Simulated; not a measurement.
ZrO2: a ladder of calculations

Cell of run 1: a COD entry, taken as it stands.

```cif
data_ZrO2
_symmetry_space_group_name_H-M 'P2_1/c'
_symmetry_Int_Tables_number 14
_cell_length_a 5.2100
_cell_length_b 5.2600
_cell_length_c 5.3700
_cell_angle_alpha 90.000
_cell_angle_beta 99.470
_cell_angle_gamma 90.000
loop_
_atom_site_label
_atom_site_type_symbol
_atom_site_symmetry_multiplicity
_atom_site_Wyckoff_symbol
_atom_site_fract_x
_atom_site_fract_y
_atom_site_fract_z
Zr1 Zr 2 a 0.0000 0.0000 0.0000
Zr3 Zr 2 d 0.5000 0.5000 0.0000
O5 O 4 e 0.8000 0.7800 0.2100
O9 O 4 e 0.7120 0.2500 0.2100
```

One atom of each set is listed.

Relaxed positions (PBE, cell held):

Zr1 (0.0000, 0.0000, 0.0000)
Zr3 (0.5000, 0.5000, 0.0000)
O5 (0.7809, 0.7488, 0.2206)
O9 (0.7191, 0.2511, 0.2791)

All runs are DFT with the program (plane waves and PAW, scalar-relativistic unless spin–orbit coupling is named, Γ-centred meshes, Fermi–Dirac smearing where given) in this cell.

Run 1: PBE, gradients read without the response of the cores, atoms as given; 420 eV, 5×5×5 k-points, smearing 0.02 eV.
Run 2: PBE, gradients read without the response of the cores, atoms relaxed; 420 eV, 5×5×5 k-points, smearing 0.02 eV.
Run 3: r2SCAN, gradients read without the response of the cores, at the relaxed atoms; 500 eV, 5×5×5 k-points, smearing 0.02 eV.

| run | Zr1 V_zz (η) | Zr3 V_zz (η) | O5 V_zz (η) | O9 V_zz (η) |
| --- | --- | --- | --- | --- |
| 1 | -24.0 (0.40) | -36.7 (0.38) | 0.91 (0.97) | -4.70 (0.14) |
| 2 | ? | ? | ? | ? |
| 3 | 14.58 (0.19) | 14.63 (0.20) | -1.07 (0.47) | -1.07 (0.44) |

V_zz in 10²¹ V/m².

**Question.** Estimate the row of run 2.

**Answer.** Zr1: 14.34 (0.19); Zr3: 14.40 (0.19); O5: -1.06 (0.41); O9: -1.07 (0.39). It lies nearest to run 3, from whose tensors on these sites it differs by 0.25 at most (largest principal value of the difference, on Zr3). Taken one at a time, the positions of the atoms (as given or relaxed) move the tensors on these sites by up to 31.60 (largest principal value of the change, on Zr3), the functional (r2SCAN with its higher cutoff) by 0.25 (Zr3). On some sites the largest principal value moves to another axis from run to run, and the sign of V_zz can flip with it. On O9 V_xx and V_yy change places between runs (or their axes turn by over 50°), so η hides a larger change.

Without spin–orbit coupling (the program notes it for Zr) the gradients can shift by some per cent, and by up to a factor of two, as the program warns. In run 1 the atoms aren't at the calculated equilibrium (largest force 2.8 eV/Å). The cell isn't the equilibrium one in runs 1, 2, 3 (calculated pressure -2, -8, -12 GPa, with larger principal stresses), and the entry's cell may itself be off.

Timing: 3 timed runs behind this (inputs of 12 atoms) needed 8 to 29 s of wall time each, on one thread of AMD EPYC 9R45 (Zen 5). Launch command: `dft run input.yaml --threads 1 --pin off --max-ram 3072MiB --backend cpu --events-out ev --progress --plain --runs-dir out`. The hosts were shared with other jobs. The program was a development build.
